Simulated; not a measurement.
Input file:

```yaml
crystal:
  lattice:
    - [1.978483327, 1.1422778814, 6.2916515882]
    - [-1.978483327, 1.1422778814, 6.2916515882]
    - [0.0, -2.2845557629, 6.2916515882]
  atoms:
    - { symbol: Ba, position: [0.0, 0.0, 0.0] }
    - { symbol: Sr, position: [0.5, 0.5, 0.5] }
    - { symbol: O, position: [0.7600214293, 0.7600214293, 0.7600214293] }
    - { symbol: O, position: [0.2399785707, 0.2399785707, 0.2399785707] }
basis:
  ecutwfc: 420
kpoints:
  mp_grid: { grid: [9, 9, 9] }
hamiltonian:
  xc: pbesol
scf:
  occupations: { method: gaussian, width: 0.02 }
output:
  forces: true
  stress: true
  eigenvalues: true
```

Launched with
```bash
dft run input.yaml --threads 1 --pin off --max-ram 1331MiB --backend cpu --events-out ev --progress --plain --runs-dir out
```

Level of theory: DFT PBEsol, scalar-relativistic, plane waves, PAW.

Abridged output:

```
Pseudopotentials: kind: paw
Pseudopotential: Ba, paw, valence charge 10, recommended cutoff 420 eV (normal)
Pseudopotential: Sr, paw, valence charge 10, recommended cutoff 420 eV (normal)
Pseudopotential: O, paw, valence charge 6, recommended cutoff 420 eV (normal)
Functional definition: PBEsol
Crystal: 4 atoms, lattice volume = 85.314 Å³
Basis set: ecut = 420 eV, 1689 PW (Γ), FFT grids on a1−a3, a2−a3, a3, exchange–correlation on 54×54×90 points (8 copies of the dense FFT grid, shifted against one another)
Bands: 20, of which v1, the nominal top of the filled ones, is band 16 counted from 1 (15 counted from 0)
Symmetry: 12 space group operations
Space group: R-3m (ITA 166), of the structure as read, at distance tolerance 4.4e-5 Å
k-points: 85 of 729
Initial density: superposition of atomic densities (neutral atoms: chi_scale 0, normalization atom), corrected by the library's trained network
Initial wavefunctions: pseudopotential atomic-orbital guess
Functional: x = pbesol(κ = 0.804, μ = 0.12345679), c = pbesol(β = 0.046)
SCF iter   1: F=—  HF=-10481.748799 eV  |F-HF|=—  |Δ(HF+E_count)|=         —  Δρ=1.43e-2  dr2=1.84e-1  ethr=1.77e-3  ⟨swp⟩=8.9  Hψ=10997  notcnv=0
SCF iter   2: F=—  HF=-10481.712964 eV  |F-HF|=—  |Δ(HF+E_count)|=   3.58e-2  Δρ=1.90e-3  dr2=4.55e-3  ethr=5.76e-4  ⟨swp⟩=2.4  Hψ=3180  notcnv=0
SCF iter   3: F=—  HF=-10481.712331 eV  |F-HF|=—  |Δ(HF+E_count)|=   6.33e-4  Δρ=8.06e-4  dr2=5.55e-4  ethr=1.42e-5  ⟨swp⟩=2.1  Hψ=2216  notcnv=0
SCF iter   4: F=—  HF=-10481.712325 eV  |F-HF|=—  |Δ(HF+E_count)|=   6.63e-6  Δρ=1.32e-4  dr2=1.27e-5  ethr=1.73e-6  ⟨swp⟩=2.4  Hψ=3036  notcnv=0
SCF iter   5: F=—  HF=-10481.712341 eV  |F-HF|=—  |Δ(HF+E_count)|=   1.64e-5  Δρ=4.18e-5  dr2=1.46e-6  ethr=3.98e-8  ⟨swp⟩=2.2  Hψ=2904  notcnv=0
SCF iter   6: F=-10481.712343 eV  HF=-10481.712342 eV  |F-HF|=3.36e-8  |Δ(HF+E_count)|=   1.59e-6  Δρ=9.55e-6  dr2=3.93e-8  ethr=3.13e-10  ⟨swp⟩=5.9  Hψ=10968  notcnv=0
SCF 1 converged in 6 iterations: F = -10481.712343 eV  dr2 = 3.93e-8
SCF converged after 6 iterations
Free energy (F): -10481.712343 eV
Harris-Foulkes:  -10481.712342 eV  (|F-HF|=3.36e-8)
Internal energy: -10481.712343 eV  (E = F + TS)
E sigma→0 (E₀):  -10481.712343 eV
Fermi energy:    8.101264 eV
--- Per-component energies (eV) ---
  E_band       = -117.278191
  E_kinetic    = 758.100562
  E_local      = -1548.219804  (includes V_loc(G=0)·N_el)
  E_nonlocal   = 357.603320
  E_hartree    = 474.175304
  E_xc         = -485.057726
  E_vxc        = -485.131670  (∫ρ·V_xc dr)
  E_paw        = -8087.952407  (= ΣΔE_a)
  E_vpaw       = -147.989302  (= ΣTr[D̂ρ^β])
  E_aug_tail   = 0.004718  (compensation charges beyond the density's cutoff)
  E_ewald      = -1950.722667
  E_core_change = 0.356356  (= ΣΔE_core)
  E_smearing   =  0.000000  (= −TS)
--- Forces (eV/Å), atoms counted from 1 ---
  atom   1  Ba     0.00000000     0.00000000     0.00000000
  atom   2  Sr     0.00000000     0.00000000     0.00000000
  atom   3  O      0.00000000     0.00000000    -0.77931502
  atom   4  O      0.00000000     0.00000000     0.77931502
--- Stress (GPa, compression-positive) ---
       -9.148298       0.000000       0.000000
        0.000000      -9.148298       0.000000
        0.000000       0.000000      -6.960943
  P = ⅓ Tr σ = -8.4192 GPa (-84.192 kbar)
--- Band table (eV; the first three rows and the last of 85) ---
  k-point 0: bands = ["-25.6140", "-19.0579", "-8.8629", "-7.8437", "-7.4776", "-7.4776", "-6.8446", "-3.8306", "-3.7807", "-3.7807", "5.1258", "5.8276", "5.8276", "6.7953", "6.7953", "6.8769", "9.7847", "11.3270", "11.8280", "11.8280"]
  k-point 1: bands = ["-25.6102", "-19.0426", "-8.8050", "-8.0776", "-7.4887", "-7.2905", "-6.8932", "-3.8856", "-3.8511", "-3.8129", "5.2862", "5.8790", "5.9589", "6.4595", "6.7433", "6.7927", "10.2168", "11.3585", "11.6269", "12.0893"]
  k-point 2: bands = ["-25.6004", "-19.0034", "-8.6683", "-8.3716", "-7.5168", "-7.1814", "-6.9496", "-4.1030", "-3.9235", "-3.8927", "5.5378", "5.9404", "6.0035", "6.3234", "6.6144", "6.6219", "10.7691", "11.1736", "11.9955", "12.8007"]
  k-point 84: bands = ["-25.6100", "-19.0442", "-8.6507", "-8.2561", "-7.4887", "-7.3410", "-6.8226", "-3.8850", "-3.8459", "-3.8136", "5.6058", "5.7988", "6.0773", "6.3772", "6.4911", "6.5532", "10.7628", "11.3032", "12.0160", "12.3862"]
```

The run converged.

Cost: the PBEsol single point behind this (4 atoms in its input) took 18 s on one thread (processor not recorded). The program was a development build.
